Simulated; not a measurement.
Debugging a scan of the Hubbard U of ZnS, space group R3m (the DFT code, driven from Python).

Script `zns_plus_u.py`:
```python
"""DFT+U scan for ZnS."""

import dft as az
import numpy as np


def count_gap(report):
    # lowest empty less highest filled band, counting bands; zero where they overlap
    return max(report.get("gap_by_band_count_ev") or 0.0, 0.0)

crystal = (
    az.Lattice.of((1.90307, 1.09874, 9.35195), (-1.90307, 1.09874, 9.35195), (0.0, -2.19748, 9.35195))
    .atom("Zn", (0.99997, 0.99997, 0.99997))
    .atom("Zn", (0.22227, 0.22227, 0.22227))
    .atom("Zn", (0.44461, 0.44461, 0.44461))
    .atom("S", (0.08327, 0.08327, 0.08327))
    .atom("S", (0.52784, 0.52784, 0.52784))
    .atom("S", (0.30536, 0.30536, 0.30536))
)

calc = (
    crystal.calculation()
    .functional("PBEsol")
    .basis(10 * az.bohr)
    .kpoints(6, 6, 6)  # the mesh must be finer for metals
    .occupations("methfessel_paxton")  # fractional filling near the Fermi level
    .band_table()  # levels at the mesh points
)
rows = []
for u in [0.0, 1.5, 3.0, 4.5, 6.0]:
    summary = calc.hubbard("Zn", "d", u_eff=u).run().report
    shell = summary["hubbard"]["n_scf"]
    rows.append((u, count_gap(summary), sum(shell) / len(shell), summary["n_iterations"]))
print("      U_eff eV  gap by band count eV  Zn d occupation (projector)      iterations")
for row in rows:
    print(f"{str(row[0]):>14s}  {row[1]:20.3f}  {row[2]:27.4f}  {row[3]:14d}")
print("eigenvalues of the first occupation matrix at the last U, by spin:")
for channel in summary["hubbard"]["n_eig"][0]:
    print("  ", " ".join(f"{n:.3f}" for n in channel))
```

`python zns_plus_u.py` gives:
```text
Traceback (most recent call last):
  File "zns_plus_u.py", line 24, in <module>
    .basis(10 * az.bohr)
     ~~~~~^^^^^^^^^^^^^^
  ...
dft.errors.InputError: .basis: cutoff is an energy (a number in eV, or e.g. 30 * az.Ry), got a length: Length(angstrom=5.291772109029999)
```
(Library frames cut from the traceback.)

Why does it end like this?

The fault: the cutoff is given as a length, not an energy. The correction:

```diff
--- before
+++ after
@@ -23,3 +23,3 @@
     .functional("PBEsol")
-    .basis(10 * az.bohr)
+    .basis(550)
     .kpoints(6, 6, 6)  # the mesh must be finer for metals
```

With that change:

```console
$ python zns_plus_u.py
      U_eff eV  gap by band count eV  Zn d occupation (projector)      iterations
           0.0                 2.056                       9.9739              10
           1.5                 2.119                       9.9762              10
           3.0                 2.171                       9.9782               9
           4.5                 2.216                       9.9799               9
           6.0                 2.254                       9.9814               9
eigenvalues of the first occupation matrix at the last U, by spin:
   0.998 0.998 0.998 0.999 0.999
```

Semilocal gaps usually lie well under measured ones. In a crystal with a gap the Fermi level's place inside it depends on smearing and mesh. This cell is a computed structure, which may not be the phase found in nature. Levels are Kohn-Sham eigenvalues on this mesh. Shell occupations and the effect of U depend on the projectors; a run with no .spin step is spin-unpolarised, and each U may end in a state that isn't the lowest. Processor time in the engine: 54 s on 1 thread of Intel(R) Xeon(R) Processor @ 2.30GHz, with other jobs on the host, peak memory 0.66 GiB.
